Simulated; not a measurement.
**Rb2PdC2: frozen-core PAW against all-electron methods**

```
Rb Pd C
1.0
     5.38868    0.00000    0.00000
    -2.69434    4.66673    0.00000
     0.00000    0.00000    5.27188
Rb Pd C
2 1 2
Direct
  0.33333 0.66667 0.28045
  0.66667 0.33333 0.71955
  0.00000 0.00000 0.00000
  0.00000 0.00000 0.61988
  0.00000 0.00000 0.38012
```

Atoms are numbered in the order listed.

Structure from Materials Project entry mp-10918 (possibly hypothetical), not relaxed further.

Methods: DFT, r2SCAN, PAW with the program's default frozen-core files, scalar-relativistic; DFT, r2SCAN, all-electron PAW with datasets made for the crystal, scalar-relativistic; DFT, r2SCAN, all-electron LAPW, scalar-relativistic.

For PAW: a Γ-centred 5×5×4 k mesh, Fermi–Dirac smearing of 0.03 eV, cutoff 500 eV, no spin polarisation; the PAW files were made with PBE, and the program remakes their frozen cores for this functional. The crystal-made all-electron datasets (AE datasets) take a cutoff of 720 eV at this cell. LAPW targets a basis error of 0.5 meV/atom. The runs share mesh, smearing and spin set-up. Plane-wave (PAW) pressures include the program's estimate of the Pulay term.

Stress and pressure are positive in compression.

Levels count from the top of the valence band.

```
                      quantity     PAW  AE datasets    LAPW
                pressure (GPa)   -0.07        -0.11   -0.11
        force on Rb1, z (eV/Å)   0.017        0.018   0.018
         force on C4, z (eV/Å)  -0.184       -0.182  -0.183
                 band gap (eV)   1.721        1.720   1.720
highest filled level at Γ (eV)  -1.215       -1.218  -1.218
  lowest empty level at Γ (eV)   3.874        3.874   3.874
highest filled level at L (eV)   0.000        0.000   0.000
  lowest empty level at L (eV)   1.721        1.720   1.720
highest filled level at K (eV)  -0.494       -0.494  -0.494
  lowest empty level at K (eV)   2.809        2.808   2.808
```

PAW's pressure differs from the LAPW value by +0.04 GPa.

Time and hardware: 3 timed runs behind this (inputs of 5 atoms) needed 31 s to 5.1 min of wall time each, on 2 threads (processor not recorded). Launch command: `dft run input.yaml --threads 2 --pin off --max-ram 6144MiB --backend cpu --events-out ev --progress --plain --runs-dir out`. The program was a development build.
